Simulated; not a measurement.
Sr3Ti2O7 and a variant

Base: an entry of the Crystallography Open Database (COD), ions relaxed with PBE at fixed cell.

```xyz
12
Lattice="-1.9495 1.9495 10.2000 1.9495 -1.9495 10.2000 1.9495 1.9495 -10.2000" Properties=species:S:1:pos:R:3 pbc="T T T"
Sr    0.0000    0.0000   10.2000
Sr    0.0000    0.0000    6.4321
Sr    0.0000    0.0000   13.9679
Ti    0.0000    0.0000    1.9961
Ti    0.0000    0.0000   18.4039
O     0.0000    0.0000    0.0000
O     0.0000    0.0000    3.9613
O     0.0000    0.0000   16.4387
O     0.0000    1.9495    1.9652
O     1.9495    0.0000    1.9652
O     1.9495    0.0000    8.2348
O     0.0000    1.9495    8.2348
```

Atoms are numbered from 1 in the order listed; like atoms form one site, named after its first atom.

Level of theory: DFT, PBE, plane waves and PAW, scalar-relativistic, 420 eV cutoff, Γ-centred 11×11×11 k-points, Fermi–Dirac smearing 0.02 eV.

Question: Variant: z compressed by 3 %, ions relaxed. What happens to the gradients (10²¹ V/m²)?

Answer: 

```json
{"site": "Sr1", "atoms": "1", "V_zz base": "1.35", "η base": "0.00", "V_zz variant": "1.25", "η variant": "0.00"}
{"site": "Sr2", "atoms": "2, 3", "V_zz base": "-4.60", "η base": "0.00", "V_zz variant": "-6.66", "η variant": "0.00"}
{"site": "Ti", "atoms": "4, 5", "V_zz base": "0.048", "η base": "0.00", "V_zz variant": "-2.40", "η variant": "0.00"}
{"site": "O6", "atoms": "6", "V_zz base": "1.55", "η base": "0.00", "V_zz variant": "0.72", "η variant": "0.00"}
{"site": "O7", "atoms": "7, 8", "V_zz base": "-0.59", "η base": "0.00", "V_zz variant": "-1.53", "η variant": "0.00"}
{"site": "O9", "atoms": "9, 10, 11, 12", "V_zz base": "1.22", "η base": "0.51", "V_zz variant": "-1.46", "η variant": "0.91"}
```

The largest change of V_zz along a kept axis is on Ti, from 0.048 to -2.40. In per cent, |V_zz| changes by -8 to +45 on Sr, -54 to +159 on O (all sites that start above 0.5, bar those whose gradient vanishes or changes sign or whose main axis turns by over 40°). V_zz changes sign on Ti (same axis). On O9 the largest principal value lies along another axis in the second run, so the two V_zz can't be compared directly.

Without spin–orbit coupling (the program notes it for Sr) the gradients can shift by some per cent, and by up to a factor of two, as the program warns.
For the variant: At this changed cell the PBE pressure is 8 GPa.

Run times: of two timed runs behind this (inputs of 12 atoms), the shorter took 87 s of wall time and the longer 2.1 min, on 4 threads of Arm Neoverse V1. Launch command: `dft run input.yaml --threads 4 --pin off --max-ram 8192MiB --backend cpu --events-out ev --progress --plain --runs-dir out`. The hosts were shared, so the times are rough. The program was a development build.
